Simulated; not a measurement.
Runs of the program on WS2. The cell holds a slab with vacuum, 9 atoms: a = 3.183 Å, b = 3.183 Å, c = 28.532 Å, α = 90.00°, β = 90.00°, γ = 120.00°.

| task | level | U | cell | k mesh | cutoff (eV) | hubbard projectors | double counting | target pressure (GPa) | gap on the mesh (eV) | largest force (eV/Å) |
| --- | --- | --- | --- | --- | --- | --- | --- | --- | --- | --- |
| density of states | r2SCAN+U | W d U = 2 eV | as given | 7 × 7 × 1 | 500 | ortho-atomic (the default) | fll (the default) | - | (a) | (b) |
| density of states | r2SCAN | - | as given | 7 × 7 × 1 | 500 | - | - | - | 1.58 | 0.04 |
| relaxation of cell and atoms | PBEsol+D4 | - | relaxed | 10 × 10 × 1 | 420 | - | - | - | 1.11 | - |
| relaxation of cell and atoms | LDA | - | relaxed to 30 GPa | 7 × 7 × 1 | 420 | - | - | 30 | none | 0.01 |
| density of states | r2SCAN+U | W d U = 4 eV | as given | 7 × 7 × 1 | 500 | ortho-atomic (the default) | fll (the default) | - | 1.72 | 0.01 |
| density of states | r2SCAN+U | W d U = 3 eV | as given | 7 × 7 × 1 | 500 | ortho-atomic (the default) | fll (the default) | - | 1.70 | (c) |

Alike in all rows: potentials or basis built-in PAW; no spin polarisation; smearing fermi-dirac 0.05 eV.

Question: Estimate the missing entries.

Answer: (a) 1.65; (b) 0.03; (c) 0.02.

Caveats: the PAW data sets come from PBE, with cores solved anew for the run's functional, which leaves a small shift of forces and pressure; spin-orbit coupling is left out, which moves the levels of the heavy elements (some runs); odd divisions of the mesh miss points on the zone boundary, where band edges often lie, so the gap on the mesh can be too wide (some runs); the plane-wave basis is chosen anew once the cell has moved, so the energies of steps on either side of that aren't comparable (some runs).

A k mesh can miss the band edges, and the runs leave out spin-orbit coupling on W.

A gap of «none» marks a metal or a gap under the smearing width.

Time and hardware: 6 timed runs behind this (inputs of 9 atoms) took 22 to 88 s of wall time each (median 36 s), on 4 threads of various AMD EPYC and Arm Neoverse processors. Of these: PBEsol+D4 cell relaxation, 57 s; LDA cell relaxation, 88 s. Launch command: `dft run input.yaml --threads 4 --pin off --max-ram 11264MiB --backend cpu --events-out ev --progress --plain --runs-dir out`. The times give a sense of scale, and aren't a controlled comparison. The hosts were shared, and the program was a development build.
